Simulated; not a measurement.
**Th2SbN2 (database structure): how the settings move a single-point run**

Question: which choices in the input matter for Th2SbN2 (database structure)?

Computed with an electronic-structure code (reference: DFT PBE, plane waves, PAW, scalar-relativistic, no spin polarisation, unless a step's input says otherwise).

1 further run of the same task is left out (it didn't finish).

## (1) The system as given

Symmetry: I4/mmm, No. 139, tetragonal system. Conventional cell: a = 4.012 Å, b = 4.012 Å, c = 13.446 Å, α = 90.00°, β = 90.00°, γ = 90.00°. Around N (site symmetry -4m2) lie 4 Th at 2.37 Å. Around Sb (site symmetry 4/mmm) lie 8 Th at 3.53 Å and 8 N at 3.91 Å and 4 Sb at 4.01 Å. Around Th (site symmetry 4mm) lie 4 N at 2.37 Å.

Coordinates:

```cif
data_structure
_symmetry_space_group_name_H-M 'P 1'
_symmetry_Int_Tables_number 1
_cell_length_a 4.0121
_cell_length_b 4.0121
_cell_length_c 7.2972
_cell_angle_alpha 74.044
_cell_angle_beta 74.044
_cell_angle_gamma 90.000
_cell_volume 108.22
loop_
_atom_site_label
_atom_site_type_symbol
_atom_site_fract_x
_atom_site_fract_y
_atom_site_fract_z
_atom_site_occupancy
N1 N 0.25000 0.75000 0.50000 1
N2 N 0.75000 0.25000 0.50000 1
Sb1 Sb 0.00000 0.00000 0.00000 1
Th1 Th 0.34400 0.34400 0.31200 1
Th2 Th 0.65600 0.65600 0.68800 1
```

## (2) Baseline

input.yaml

```yaml
crystal:
  lattice:
    - [0.0, 4.012094, 0.0]
    - [4.012094, 0.0, 0.0]
    - [2.006047, 2.006047, -6.723156]
  atoms:
    - { symbol: "N", position: [0.25, 0.75, 0.5] }
    - { symbol: "N", position: [0.75, 0.25, 0.5] }
    - { symbol: Sb, position: [0.0, 0.0, 0.0] }
    - { symbol: Th, position: [0.344, 0.344, 0.312] }
    - { symbol: Th, position: [0.656, 0.656, 0.688] }
  symmetry: { tolerance: 0.0003 }
kpoints:
  mp_grid: { grid: [5, 5, 5], shift: [0, 0, 0] }
magnetization:
  spin_polarized: false
scf:
  occupations: { method: fermi_dirac }
hamiltonian:
  pseudopotentials: { kind: paw }
  xc: pbe
basis:
  ecutwfc: 420
output:
  forces: true
  stress: true
  eigenvalues: true
```

Started as:

```sh
$ dft run input.yaml --threads 1 --pin off --max-ram 2560MiB --backend cpu --events-out ev --progress --plain --runs-dir out
```

Log (excerpt; [...] marks lines left out):

```text
Warning: RAYON_NUM_THREADS=1 ignored (pool sized by the plan → 1); use --threads N
[...]
Pseudopotentials: kind: paw
Pseudopotential: N, paw, valence charge 5, recommended cutoff 420 eV (normal), N.paw
Pseudopotential: Sb, paw, valence charge 15, recommended cutoff 420 eV (normal), Sb.paw
Pseudopotential: Th, paw, valence charge 12, recommended cutoff 420 eV (normal), Th.paw
Functional definition: PBE
[...]
Crystal: 5 atoms, lattice volume = 108.222 Å³
Basis set: ecut = 420 eV, 2107 PW (Γ), exchange–correlation on 54×54×100 points (8 copies of the dense FFT grid, shifted against one another)
Bands: 30, of which v1, the nominal top of the filled ones, is band 25 counted from 1 (24 counted from 0)
Symmetry: 16 space group operations
Space group: I4/mmm (ITA 139), of the structure as read, at distance tolerance 1.4e-3 Å
k-points: 18 of 125
[...]
SCF iter   1: F=—  HF=-33727.196494 eV  |F-HF|=—  |Δ(HF+E_count)|=         —  Δρ=3.83e-3  dr2=1.02e-2  ethr=1.77e-3  ⟨swp⟩=5.4  Hψ=2410  notcnv=0
[...]
SCF iter   8: F=-33727.203549 eV  HF=-33727.203549 eV  |F-HF|=2.33e-10  |Δ(HF+E_count)|=   2.20e-8  Δρ=7.66e-7  dr2=6.26e-10  ethr=2.04e-10  ⟨swp⟩=7.6  Hψ=2340  notcnv=0
[...]
SCF converged after 8 iterations
Free energy (F): -33727.203549 eV
[...]
E sigma→0 (E₀):  -33727.170949 eV
Entropy (-TS):   -0.065202 eV (-13.040 meV/atom)
Fermi energy:    12.198688 eV
[...]
--- Forces (eV/Å), atoms counted from 1 ---
  atom   1  N      0.00000000     0.00000000    -0.00000000
  atom   2  N      0.00000000     0.00000000    -0.00000000
  atom   3  Sb    -0.00000000    -0.00000000     0.00000000
  atom   4  Th     0.00000000     0.00000000    -2.30922255
  atom   5  Th     0.00000000     0.00000000     2.30922255
[...]
--- Stress (GPa, compression-positive) ---
       -0.518399       0.000000       0.000000
        0.000000      -0.518399       0.000000
        0.000000       0.000000      -2.471588
  P = ⅓ Tr σ = -1.1695 GPa (-11.695 kbar)
--- Band table (eV; the first three rows and the last of 18) ---
[...]
```

Run time: 8.4 s. Hardware: 1 thread of Arm Neoverse N1, shared host; peak memory 0.43 GiB.

## (3) Changing settings: chi_scale 0.1, pseudopotentials.kind nc, pseudopotentials.accuracy standard

input.yaml, as its differences from that of step 2:

```diff
@@ -18,4 +18,5 @@
   occupations: { method: fermi_dirac }
+  initial_density: { chi_scale: 0.1 }
 hamiltonian:
-  pseudopotentials: { kind: paw }
+  pseudopotentials: { kind: nc, accuracy: standard }
   xc: pbe
```

Started as:

```sh
$ dft run input.yaml --threads 1 --pin off --max-ram 2560MiB --backend cpu --events-out ev --progress --plain --runs-dir out
```

Log (excerpt; [...] marks lines left out):

```text
Warning: basis.ecutwfc = 420 eV is below the records' recommended 1142.878222 eV, and the density's cutoff is lower with it unless basis.ecutrho_ratio is high enough to keep the records' density cutoff: compare with a run at a higher cutoff
Warning: RAYON_NUM_THREADS=1 ignored (pool sized by the plan → 1); use --threads N
[...]
Pseudopotentials: kind: nc
Pseudopotential: N, nc, valence charge 5, recommended cutoff 1142.878222 eV (normal), N.nc.paw (PseudoDojo's, or run here from an input of PseudoDojo's; its table is named by hamiltonian.pseudopotentials.accuracy)
Pseudopotential: Sb, nc, valence charge 15, recommended cutoff 1088.45545 eV (normal), Sb.nc.paw (PseudoDojo's, or run here from an input of PseudoDojo's; its table is named by hamiltonian.pseudopotentials.accuracy)
Pseudopotential: Th, nc, valence charge 22, recommended cutoff 950 eV (normal), Th.nc.paw
[... 1 set-up line as earlier in the session ...]
[...]
Crystal: 5 atoms, lattice volume = 108.222 Å³
[...]
k-points: 18 of 125
[...]
SCF iter   1: F=—  HF=-12375.456097 eV  |F-HF|=—  |Δ(HF+E_count)|=         —  Δρ=2.63e-1  dr2=2.50e1  ethr=3.10e-3  ⟨swp⟩=8.4  Hψ=3528  notcnv=0
[...]
SCF iter  11: F=-12362.894052 eV  HF=-12362.894052 eV  |F-HF|=2.44e-10  |Δ(HF+E_count)|=   1.16e-8  Δρ=1.46e-6  dr2=2.72e-9  ethr=1.45e-10  ⟨swp⟩=5.8  Hψ=2519  notcnv=0
[...]
SCF converged after 11 iterations
Free energy (F): -12362.894052 eV
[...]
E sigma→0 (E₀):  -12362.860875 eV
Entropy (-TS):   -0.066354 eV (-13.271 meV/atom)
Fermi energy:    14.731277 eV
[...]
--- Forces (eV/Å), atoms counted from 1 ---
  atom   1  N      0.00000000     0.00000000    -0.00000000
  atom   2  N      0.00000000     0.00000000     0.00000000
  atom   3  Sb    -0.00000000    -0.00000000     0.00000000
  atom   4  Th     0.00000000     0.00000000    -2.58934841
  atom   5  Th     0.00000000     0.00000000     2.58934841
[...]
--- Stress (GPa, compression-positive) ---
       -3.583103       0.000000       0.000000
        0.000000      -3.583103       0.000000
        0.000000       0.000000      -4.482225
  P = ⅓ Tr σ = -3.8828 GPa (-38.828 kbar)
--- Band table (eV; the first three rows and the last of 18) ---
[...]
```

Run time: 12 s. Hardware: 1 thread of Arm Neoverse N1, shared host; peak memory 0.36 GiB.

Total energies don't compare across a change of potentials; the pressure goes from -1.2 to -3.9 GPa and the largest force goes from 2.31 to 2.59 eV/Å. The cutoff is far under what these potentials recommend, so these values carry a basis error that can be large. Cost: 11 SCF cycles against 8, 12 s against 8.4 s.

## (4) Changing settings: dr2_threshold 1.0e-05, mixing.algorithm msr1, mixing.beta 0.05, mixing.ndim 8, accuracy high

input.yaml, as its differences from that of step 2:

```diff
@@ -18,2 +18,4 @@
   occupations: { method: fermi_dirac }
+  convergence: { dr2_threshold: 1.0e-05 }
+  mixing: { algorithm: msr1, beta: 0.05, ndim: 8 }
 hamiltonian:
@@ -27 +29,6 @@
   eigenvalues: true
+  write_density: true
+  write_potential: true
+  elf: true
+  volumetric_format: npy
+accuracy: high
```

Started as:

```sh
$ dft run input.yaml --threads 1 --pin off --max-ram 2560MiB --backend cpu --events-out ev --progress --plain --runs-dir out
```

Log (excerpt; [...] marks lines left out):

```text
Warning: scf.convergence.dr2_threshold = 1e-5 eV is looser than this run's default, which is 1e-7 eV or tighter. The error in the forces grows as the threshold's square root, so leave the key out unless less accurate forces are enough
Warning: output.stress: scf.convergence.dr2_threshold = 1e-5 eV is looser than the 5e-10 eV advised for a printed stress (1e-10 eV for each atom of the cell: 5). What an SCF threshold leaves in a stress goes as its square root, and in the free energy as the threshold itself, and one [...]
Warning: RAYON_NUM_THREADS=1 ignored (pool sized by the plan → 1); use --threads N
[...]
[... 5 set-up lines as earlier in the session ...]
[...]
Crystal: 5 atoms, lattice volume = 108.222 Å³
Basis set: ecut = 420 eV, 2107 PW (Γ), exchange–correlation on 64×64×120 points (8 copies of the dense FFT grid, shifted against one another)
Bands: 30, of which v1, the nominal top of the filled ones, is band 25 counted from 1 (24 counted from 0)
[... 2 set-up lines as earlier in the session ...]
k-points: 18 of 125
[...]
SCF iter   1: F=—  HF=-33727.196534 eV  |F-HF|=—  |Δ(HF+E_count)|=         —  Δρ=3.83e-3  dr2=1.03e-2  ethr=1.77e-3  ⟨swp⟩=5.4  Hψ=2407  notcnv=0
[...]
SCF iter   7: F=-33727.203548 eV  HF=-33727.203551 eV  |F-HF|=2.97e-6  |Δ(HF+E_count)|=   2.63e-5  Δρ=5.81e-5  dr2=3.38e-6  ethr=2.04e-8  ⟨swp⟩=12.4  Hψ=4943  notcnv=0
[...]
SCF converged after 7 iterations
Free energy (F): -33727.203548 eV
[...]
E sigma→0 (E₀):  -33727.170946 eV
Entropy (-TS):   -0.065203 eV (-13.041 meV/atom)
Fermi energy:    12.198329 eV
[...]
--- Forces (eV/Å), atoms counted from 1 ---
  atom   1  N      0.00000000    -0.00000000     0.00000000
  atom   2  N      0.00000000    -0.00000000     0.00000000
  atom   3  Sb    -0.00000000     0.00000000     0.00000000
  atom   4  Th     0.00000000     0.00000000    -2.30996705
  atom   5  Th     0.00000000     0.00000000     2.30996705
[...]
--- Stress (GPa, compression-positive) ---
       -0.518167       0.000000       0.000000
        0.000000      -0.518167       0.000000
        0.000000       0.000000      -2.470026
  P = ⅓ Tr σ = -1.1688 GPa (-11.688 kbar)
--- Band table (eV; the first three rows and the last of 18) ---
[...]
```

It took 11 s on 1 thread of Arm Neoverse N1, shared host; peak memory 0.45 GiB.

Changing the convergence setting, mixing and accuracy level leaves the energy as it was (0.0 meV/atom).

## (5) Changing settings: ecutrho_ratio 8

input.yaml, as its differences from that of step 2:

```diff
@@ -23,2 +23,3 @@
   ecutwfc: 420
+  ecutrho_ratio: 8
 output:
```

Started as:

```sh
$ dft run input.yaml --threads 1 --pin off --max-ram 2560MiB --backend cpu --events-out ev --progress --plain --runs-dir out
```

Log (excerpt; [...] marks lines left out):

```text
Warning: RAYON_NUM_THREADS=1 ignored (pool sized by the plan → 1); use --threads N
[...]
[... 5 set-up lines as earlier in the session ...]
[...]
Crystal: 5 atoms, lattice volume = 108.222 Å³
Basis set: ecut = 420 eV, 2107 PW (Γ), exchange–correlation on 80×80×144 points (8 copies of the dense FFT grid, shifted against one another)
Bands: 30, of which v1, the nominal top of the filled ones, is band 25 counted from 1 (24 counted from 0)
[... 2 set-up lines as earlier in the session ...]
k-points: 18 of 125
[...]
SCF iter   1: F=—  HF=-33727.196915 eV  |F-HF|=—  |Δ(HF+E_count)|=         —  Δρ=3.93e-3  dr2=1.03e-2  ethr=1.77e-3  ⟨swp⟩=5.4  Hψ=2407  notcnv=0
[...]
SCF iter   7: F=-33727.203563 eV  HF=-33727.203563 eV  |F-HF|=6.06e-8  |Δ(HF+E_count)|=   1.45e-7  Δρ=9.44e-6  dr2=8.98e-8  ethr=2.04e-10  ⟨swp⟩=6.5  Hψ=2759  notcnv=0
[...]
SCF converged after 7 iterations
Free energy (F): -33727.203563 eV
[...]
E sigma→0 (E₀):  -33727.170962 eV
Entropy (-TS):   -0.065202 eV (-13.040 meV/atom)
Fermi energy:    12.198727 eV
[...]
--- Forces (eV/Å), atoms counted from 1 ---
  atom   1  N      0.00000000     0.00000000     0.00000000
  atom   2  N      0.00000000     0.00000000     0.00000000
  atom   3  Sb    -0.00000000    -0.00000000     0.00000000
  atom   4  Th     0.00000000     0.00000000    -2.30918605
  atom   5  Th     0.00000000     0.00000000     2.30918605
[...]
--- Stress (GPa, compression-positive) ---
       -0.518445       0.000000       0.000000
        0.000000      -0.518445       0.000000
        0.000000       0.000000      -2.472061
  P = ⅓ Tr σ = -1.1697 GPa (-11.697 kbar)
--- Band table (eV; the first three rows and the last of 18) ---
[...]
```

It took 8.9 s on 1 thread of Arm Neoverse N1, shared host; peak memory 0.52 GiB.

Changing the numerical grids leaves the energy as it was (0.0 meV/atom).

## (6) Comparison

| run | ending | energy change | pressure (GPa) | gap (eV) | force (eV/Å) | cycles | time |
| --- | --- | --- | --- | --- | --- | --- | --- |
| reference | converged | 0 | -1.2 | 0.00 | 2.31 | 8 | 8.4 s |
| 1: chi_scale 0.1, pseudopotentials.kind nc, pseudopotentials.accuracy standard | converged | not comparable | -3.9 | 0.00 | 2.59 | 11 | 12 s |
| 2: dr2_threshold 1.0e-05, mixing.algorithm msr1, mixing.beta 0.05, mixing.ndim 8, accuracy high | converged | 0.0 meV/atom | -1.2 | 0.00 | 2.31 | 7 | 11 s |
| 3: ecutrho_ratio 8 | converged | 0.0 meV/atom | -1.2 | 0.00 | 2.31 | 7 | 8.9 s |

Times don't compare one to one where runs were asked for different outputs or read a saved state (see the inputs); cycles may leave out searches for a lower state.

Residual by cycle in the longest SCF loop of each run; runs are numbered as in the table. The quantity is the density residual dr2, in eV.

| cycle | reference | run 1 | run 2 | run 3 |
| --- | --- | --- | --- | --- |
| 1 | 0.0102 | 25 | 0.0103 | 0.0103 |
| 2 | 0.003 | 4.68 | 0.00934 | 0.003 |
| 3 | 0.0018 | 0.227 | 0.00206 | 0.00181 |
| 4 | 4.4e-5 | 0.104 | 1.0e-3 | 4.3e-5 |
| 5 | 7.3e-6 | 0.0142 | 5.7e-4 | 7.2e-6 |
| 6 | 1.2e-6 | 0.0011 | 6.1e-5 | 1.2e-6 |
| 7 | 1.0e-7 | 8.2e-5 | 3.4e-6 | 9.0e-8 |
| 8 | 6.3e-10 | 9.0e-6 | - | - |
| 9 | - | 4.5e-7 | - | - |
| 10 | - | 1.1e-7 | - | - |
| 11 | - | 2.7e-9 | - | - |

**Reading.** Of the converged runs whose energies compare with the reference's, none moves it noticeably. Run 1 ran under the cutoff that the potentials recommend, as the log warns, so basis error is mixed into its values, and swamps them where the cutoff is far short.

Caveats on the reference run: it is run without spin, though an odd electron count or open d shells could carry moments; its mesh is coarse for a cell with so small a gap or none; the cell is far from equilibrium (forces up to 2.3 eV/Å), so its values aren't those of the relaxed material.
